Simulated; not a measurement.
**Gradients around a point defect in WS2 with fluorine replacing S**

Defect: fluorine replacing S, cell charge +1, 54 atoms; a supercell of WS2 (space group P6_3/mmc) built from a COD entry, with the ions relaxed around the defect (PBE).

Space group P3m1 (No. 156); a = 9.5400, c = 12.5000 Å, γ = 120.00°.

```
site  Wyckoff  site symmetry       x       y       z
  W1       1a            3m.  0.0000  0.0000  0.2496
  W2       6e              1  0.0000  0.3333  0.2499
  W6       1b            3m.  0.3333  0.6667  0.2500
  W8       1c            3m.  0.6667  0.3333  0.2498
 W10       3d            .m.  0.1114  0.8886  0.7510
 W12       3d            .m.  0.1110  0.5555  0.7474
 W14       3d            .m.  0.4418  0.2209  0.7497
   F       1a            3m.  0.0000  0.0000  0.6492
 S20       6e              1  0.0001  0.3303  0.6235
 S24       1b            3m.  0.3333  0.6667  0.6218
 S26       1c            3m.  0.6667  0.3333  0.6250
 S28       3d            .m.  0.1112  0.8888  0.1243
 S30       3d            .m.  0.1112  0.5556  0.1245
 S32       3d            .m.  0.4444  0.2222  0.1243
 S37       1a            3m.  0.0000  0.0000  0.8748
 S38       6e              1  0.0030  0.3350  0.8751
 S42       1b            3m.  0.3333  0.6667  0.8731
 S44       1c            3m.  0.6667  0.3333  0.8745
 S46       3d            .m.  0.1109  0.8891  0.3753
 S48       3d            .m.  0.1110  0.5555  0.3753
 S50       3d            .m.  0.4444  0.2222  0.3753
```

One atom of each set is listed.

The numbers come from a DFT calculation (PBE, plane waves and PAW, scalar-relativistic, 420 eV cutoff, Γ-centred 3×3×2 k-points, Fermi–Dirac smearing 0.01 eV, cell charge +1).

Conventions: |V_zz| ≥ |V_yy| ≥ |V_xx|, η = (V_xx − V_yy)/V_zz, C_Q = eQV_zz/h.

Moments used: Q(33S) = -69.40 mb. A dash for C_Q marks nuclei without such a moment.

The last gradient column comes from a run on the pure host: its own cell of 6 atoms at the same lattice, PBE, 12×12×3 k-points, ions relaxed with PBE. Small differences can come from the two k-meshes.

Q: What gradients do the nuclei at and around the defect feel?

A: The run is not spin-polarised.

```
site  atoms alike  distance (Å)  V_zz (10²¹ V/m²)     η  C_Q (MHz)  V_zz (η) in the pure host
   F            1          0.00             -3.77  0.00          –             S -4.57 (0.00)
 W10            3          2.24              28.0  0.81          –              -17.56 (0.00)
 S37            1          2.82             -4.81  0.00       8.07               -4.57 (0.00)
 S20            6          3.17             -4.23  0.26       7.10               -4.57 (0.00)
 W14            3          3.86            -18.35  0.03          –              -17.56 (0.00)
 S46            3          3.88             -4.53  0.01       7.60               -4.57 (0.00)
 S38            6          4.25             -5.24  0.39       8.79               -4.57 (0.00)
  W1            1          4.99            -17.47  0.00          –              -17.56 (0.00)
 W12            3          5.01            -17.00  0.21          –              -17.56 (0.00)
  W8            1          7.43            -17.24  0.00          –              -17.56 (0.00)
 S30            3          7.67             -4.47  0.01       7.50               -4.57 (0.00)
```

The nearest sites are listed, then the nearest (where missing) and the farthest of each element: 11 of 21 sites, with |V_zz| up to 17.37 on the others.

Against the pure host, among the host's own atoms, the gradient tensor moves most on W10 at 2.24 Å, by 28.8 along its most changed direction (V_zz from -17.56 to 28.0, now along another axis); on S30, the farthest listed (7.67 Å), it moves by 0.11. On W10 the largest value lies along another axis than in the host, so the two V_zz can't be compared directly.

The impurity has 3 W at 2.24 Å.

The defect repeats with the cell of 54 atoms, so it feels its images. W12, W8 and S30 lie about as near to a second image as to the first, so V_zz and η there (zeros too) aren't those beside a lone defect. The relaxation keeps the site symmetry 3m of the start, so the impurity can move only along its axis; a start off the site could end lower. A uniform background compensates the cell's charge. Without spin–orbit coupling the gradients at and beside W can be off by some per cent, at some sites by more.

The relaxation (5 steps) took 8.4 min of wall time (33 min of CPU time) and 6 GiB at its peak, on 4 threads of Arm Neoverse V1 (aarch64; 8 cores open to the job, memory cap 8.0 GiB, no GPU), a shared host with a load of 0.6 a core.
